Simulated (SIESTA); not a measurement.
The system is NbAs2.

```
Nb As
1.0
     4.67850   -1.69115    0.00000
     4.67850    1.69115    0.00000
    -3.83223    0.00000    6.78449
Nb As
2 4
Direct
  0.15560 0.15560 0.69560
  0.84440 0.84440 0.30440
  0.41720 0.39320 0.60720
  0.60680 0.58280 0.39280
  0.79310 0.92710 0.97430
  0.07290 0.20690 0.02570
```

| Quantity | Value |
| --- | --- |
| Program | SIESTA 5.4.2 |
| Task | single point |
| Functional | PBEsol |
| Potentials or basis | PseudoDojo 0.4 standard (PBEsol files) |
| Basis | DZP (energy shift 0.003 Ry; two zetas on semicore shells) |
| Grid cutoff | 800 Ry |
| Energy shift | 0.003 Ry |
| k mesh | 9 × 9 × 4 |
| Occupations | fermi-dirac, width 0.05 eV |
| Spin | no spin polarisation |

On this cell: pressure 2.3 GPa; largest force 1.089 eV/Å; band gap on the k mesh none (metal or under the smearing width).

The same run follows on a disturbed copy (atoms moved at random, drawn with an rms of 0.05 Å):

```
CELL_PARAMETERS angstrom
4.67850 -1.69115 0.00000
4.67850 1.69115 0.00000
-3.83223 0.00000 6.78449
ATOMIC_POSITIONS crystal
Nb 0.14993 0.14901 0.68689
Nb 0.84721 0.84652 0.30416
As 0.40703 0.39506 0.60307
As 0.61337 0.57495 0.38917
As 0.78414 0.92178 0.97475
As 0.06668 0.21606 0.03049
```

Problem. What changes?

Solution. The energy (extrapolated to zero smearing) moves by +21.1 meV/atom; pressure 3.1 GPa; largest force 1.625 eV/Å; band gap on the k mesh none (metal or under the smearing width).

Forces in eV/Å, atoms in the order of the input:
```
Nb   0.293  0.631  0.927
Nb  -0.742  0.872  0.169
As  -0.179  0.163  0.269
As   0.447  0.619 -0.172
As   0.738 -0.951 -0.449
As  -0.558 -1.333 -0.743
```

Stress tensor (GPa, compression positive):
```
2.52 1.01 0.93
1.01 1.81 0.29
0.93 0.29 4.99
```

Caveats: the basis of atomic orbitals isn't converged, which shifts pressures, moduli and gaps; forces of over 1 eV/Å show positions far from the minimum, so gaps and moduli don't describe the material at rest (some runs).

Run times: of two timed runs behind this (PBEsol single point; inputs of 6 atoms), the shorter took 4.3 min of wall time and the longer 5.9 min, on one thread of Intel Xeon 6975P-C (Granite Rapids). Launch command: `siesta < NbAs2.fdf > NbAs2.out 2>&1`. The hosts were shared with other jobs.
